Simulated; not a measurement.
# WO2: equation of state with PBE

Crystal: WO2.

```
CELL_PARAMETERS angstrom
4.86000 0.00000 0.00000
0.00000 4.86000 0.00000
0.00000 0.00000 2.77000
ATOMIC_POSITIONS crystal
W 0.50000 0.50000 0.50000
W 0.00000 0.00000 0.00000
O 0.80000 0.20000 0.50000
O 0.70000 0.70000 0.00000
O 0.20000 0.80000 0.50000
O 0.30000 0.30000 0.00000
```

```yaml
Program: an electronic-structure code
Task: equation of state
Functional: PBE
Potentials_or_basis: built-in PAW
Cutoff: 420 eV
Density_cutoff: 1680 eV
k_mesh: 6 × 6 × 10
Occupations: fermi-dirac, width 0.05 eV
Spin: no spin polarisation
```

The equilibrium volume is 11.64 Å³/atom (rough: see the caveat) and the bulk modulus at fixed shape and positions is 273 GPa (rough).

Energy against volume, from the lowest point:
| volume (Å³/atom) | energy (meV/atom) |
| --- | --- |
| 10.250 | 177.38 |
| 10.468 | 121.17 |
| 10.686 | 77.06 |
| 10.904 | 43.95 |
| 11.122 | 20.71 |
| 11.341 | 6.37 |
| 11.559 | 0.00 |

All runs of the series together: 26 s on 2 threads of Arm Neoverse V1, with other jobs on the host.

Caveat: the minimum lies near or beyond the end of the volumes run; the cell was scaled at fixed shape and fractional positions, which overstates the stiffness of a crystal with free parameters, most of all of layers and chains. The run has no spin-orbit coupling, so splittings on W are missing.
